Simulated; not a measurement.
The system is BaP2Rh2.

```xyz
5
Lattice="-1.9750 1.9750 6.3954 1.9750 -1.9750 6.3954 1.9750 1.9750 -6.3954" Properties=species:S:1:pos:R:3 pbc="T T T"
Ba    0.0000    0.0000    0.0000
Rh    1.9750    0.0000    3.1977
Rh    0.0000    1.9750    3.1977
P     0.0000    0.0000    4.4649
P     0.0000    0.0000    8.3260
```

The cell is a database's computed one.

Base run:

```yaml
Program: an electronic-structure code
Functional: PBEsol
Potentials_or_basis: built-in PAW
Cutoff: "420 eV (not typed: the program's choice for these potentials)"
k_mesh: 9 × 9 × 9
Occupations: fermi-dirac, width 0.05 eV
Spin: no spin polarisation
```

Its results: band gap on the k mesh none (metal or under the smearing width); pressure -3.3 GPa; largest force 0.092 eV/Å.

Problem. The run is repeated on the same cell with these changes: functional from PBEsol to LDA. What comes out?

Solution. Band gap on the k mesh none (metal or under the smearing width); pressure -6.0 GPa; largest force 0.123 eV/Å.

LDA binds more tightly than PBEsol, so the same cell stands under less pressure.

Caveats: spin-orbit coupling is left out, which moves the levels of the heavy elements; the PAW data sets come from PBE, with cores solved anew for the run's functional, which leaves a small shift of forces and pressure.

Wall-clock times with 5 atoms in the input: PBEsol band structure, 13 s; LDA band structure, 13 s. They ran on 2 threads of Intel Xeon Platinum 8488C (Sapphire Rapids). Launch command: `dft run input.yaml --threads 2 --pin off --max-ram 5632MiB --backend cpu --events-out ev --progress --plain --runs-dir out`. Each time covers all that its run computed. The hosts were shared, and the program was a development build.
